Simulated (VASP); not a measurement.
Here is a VASP 6.6.1 calculation.

The input INCAR:

```
SYSTEM = LaNi2P2
  PREC = Accurate
  ENCUT = 520
  EDIFF = 1E-7
  ISMEAR = 0
  SIGMA = 0.05
  LREAL = .FALSE.
  LASPH = .TRUE.
  NELM = 100
  ALGO = Normal
  ISIF = 2
  LWAVE = .FALSE.
  LCHARG = .TRUE.
  ISPIN = 2
  MAGMOM = 0 1 1 0 0
  LORBIT = 11
  LMAXMIX = 6
  GGA = RP
  LELF = .TRUE.
  LVHAR = .TRUE.
  NBANDS = 38
```

The input KPOINTS:

```
Automatic mesh
0
G
  9 9 9
  0 0 0
```

File POSCAR:

```
LaNi2P2
5.5877
   -0.358555398464      0.358555398464      0.861893086601
    0.358555398464     -0.358555398464      0.861893086601
    0.358555398464      0.358555398464     -0.861893086601
La Ni P
1 2 2
Direct
    0.0000000000      0.0000000000      0.0000000000
    0.2500000000      0.7500000000      0.5000000000
    0.7500000000      0.2500000000      0.5000000000
    0.6240000000      0.6240000000      0.0000000000
    0.3760000000      0.3760000000      0.0000000000
```

Potentials or basis: VASP PAW PBE potentials, release 64 (La, Ni_pv, P).

The run is started by

```console
$ cat potpaw_PBE.64/La/POTCAR potpaw_PBE.64/Ni_pv/POTCAR potpaw_PBE.64/P/POTCAR > POTCAR
$ mpirun -np 1 vasp_std > vasp.out
```

(1) Predict the band gap on the k mesh.

(2) What does it give for the largest force?

(3) Estimate the pressure.

## Answers

(1) none (metal or under the smearing width).

(2) 0.525 eV/Å.

(3) 1.3 GPa.

Caveat: the PAW data sets were made with another functional, which shifts forces and pressure a little.

Time and hardware: the RPBE single point behind this (5 atoms in its input) took 14 min on one MPI rank of Intel Xeon Platinum 8488C (Sapphire Rapids). The host was shared with other jobs.
